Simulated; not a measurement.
A crystal relaxed with r2SCAN has space group P-3m1 (No. 164) and a = 4.014 Å, c = 6.811 Å.

```csv
atom,site,x,y,z
Ca,1a,0.0000,0.0000,0.0000
Xx,2d,0.3333,0.6667,0.6331
P,2d,0.3333,0.6667,0.2634
```

r2SCAN gives an indirect gap of 1.12 eV, from Γ to M; the least direct gap is 1.43 eV at Γ. The HSE06 gap is indirect, 1.52 eV (Γ to M), below the direct gap of 1.94 eV at Γ. Meshes: r2SCAN 12×12×4, HSE06 6×6×2. r2SCAN's ε∞ is 9.8 along x and y, 9.4 along z.

Question: Which element is Xx?
A. Hg
B. Mg
C. Cd
D. Zn

Answer: D. Xx is Zn: a 5-atom cell of CaZn2P2 started from a crystallographic database. Ca is surrounded by 6 P at 2.93 Å; Zn is surrounded by 4 P at 2.42–2.52 Å; P is surrounded by 4 Zn at 2.42–2.52 Å and 3 Ca at 2.93 Å.

Calculated for a static, non-magnetic cell.

The meshes of the hybrids are coarse, so their gaps aren't converged to the digits shown.

Timing: 8 timed runs behind this (inputs of 5 atoms) took 3.9 s to 3.9 min of wall time each (median 14 s), on 2 threads of AMD EPYC 7R13 (Zen 3), plus one NVIDIA H100 GPU for 2 of the runs. The hosts were shared, so the times are rough. The program was a development build.
